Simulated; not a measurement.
## Defect calculation, host HfO$_{2}$

All numbers below come from DFT PBE, scalar-relativistic, plane waves, PAW. Run with 420 eV cutoff, 2×2×2 k-mesh, shifted by half a step, Gaussian smearing of 0.01 eV, collinear spin in charge 0 alone.

Host crystal, relaxed:

```
Hf O
1.0
     5.29380    0.00000    0.00000
     0.00000    5.06923    0.00000
     0.00000    0.00000    5.10096
Hf O
4 8
Direct
  0.03262 0.26629 0.23999
  0.46738 0.26629 0.73999
  0.53262 0.73371 0.23999
  0.96738 0.73371 0.73999
  0.36539 0.06760 0.38315
  0.13461 0.06760 0.88315
  0.72918 0.46281 0.48986
  0.77082 0.46281 0.98986
  0.27082 0.53719 0.98986
  0.22918 0.53719 0.48986
  0.86539 0.93240 0.38315
  0.63461 0.93240 0.88315
```

Supercell of 48 atoms, rows in host cell vectors: 1 -1 -1; -1 -1 1; -1 1 -1. Atoms relax at the host's cell, keeping the symmetry that the supercell leaves at the site. The cell is small, so energies carry finite-size errors of tenths of an eV. The host's Kohn–Sham gap is 4.36 eV. Atoms are taken from and returned to the elements' standard states. Charged cells are corrected for image charges with the computed static dielectric tensor (mean 24.2) and aligned with the host's potential at far atoms (alignment terms reach 0.02 eV; the program doubts the alignment in some charges, where it is up to 0.01 eV). No band-filling term is added, and the Fermi level counts from the host's valence band top.

Spin-orbit coupling is left out, which matters for the bands and energies of heavy elements.

The defect is a foreign atom on an O site at (0.365, 0.068, 0.383) of the host cell.

| charge | E_f at the valence band top (eV) | over the neutral state (eV) | moment (μB) | largest move (Å) | atoms near the site |
| --- | --- | --- | --- | --- | --- |
| +1 | -2.60 | -4.33 | 0.00 | 0.15 | 1 Hf at 2.15 Å, 2 Hf at 2.31 Å, 1 O at 2.50 Å, 1 O at 2.66 Å, 1 O at 2.71 Å, 1 O at 2.77 Å, 1 O at 2.78 Å |
| 0 | 1.73 | 0.00 | 1.00 | 0.18 | 1 Hf at 2.17 Å, 1 Hf at 2.31 Å, 1 Hf at 2.32 Å, 1 O at 2.51 Å, 1 O at 2.66 Å, 1 O at 2.71 Å, 1 O at 2.75 Å, 1 O at 2.79 Å, 1 O at 2.80 Å |
| -1 | 5.61 | 3.88 | 0.00 | 0.68 | 1 Hf at 2.18 Å, 1 Hf at 2.35 Å, 1 Hf at 2.39 Å, 1 O at 2.46 Å, 1 O at 2.60 Å, 1 O at 2.65 Å, 1 O at 2.78 Å, 1 O at 2.81 Å |

Among the charges computed the stable one is +1 at the valence band top, changing to -1 at 4.10 eV. In charge 0 the cell has partly filled bands: a level of the defect may be part filled, the carrier may sit in the host's bands, or levels may cross between the k points, so transitions that involve it are doubtful. Other sites of the defect weren't tried.

Task: Which element is it? Judge by the nearest distance in charge 0 and covalent radii.
A. Br
B. Tl
C. F
D. P
E. Bi

Result: C. The nearest neighbour is Hf at 2.17 Å, and the summed covalent radii with Hf are 3.23 Å for Bi, 2.95 Å for Br, 2.32 Å for F, 2.82 Å for P, 3.20 Å for Tl, so F fits best. Bonds can miss such sums by a tenth of an ångström or more.

Run times: 7 of the runs behind this (inputs of 2 to 48 atoms) took 3.8 s to 18 min of wall time each (median 50 s), on 1 to 4 threads of AMD EPYC 7R43 (Zen 3) or Arm Neoverse V2 (where recorded). Among them: PBE single point, 50 s on 4 threads; PBE relaxation (3 runs), 3 to 18 min each on 4 threads. Launch command of the longest: `dft run input.yaml --threads 4 --pin off --max-ram 10240MiB --backend cpu --events-out ev --progress --plain --runs-dir out`. This isn't a like-for-like benchmark. Some machines were shared with other jobs. The program was a development build.
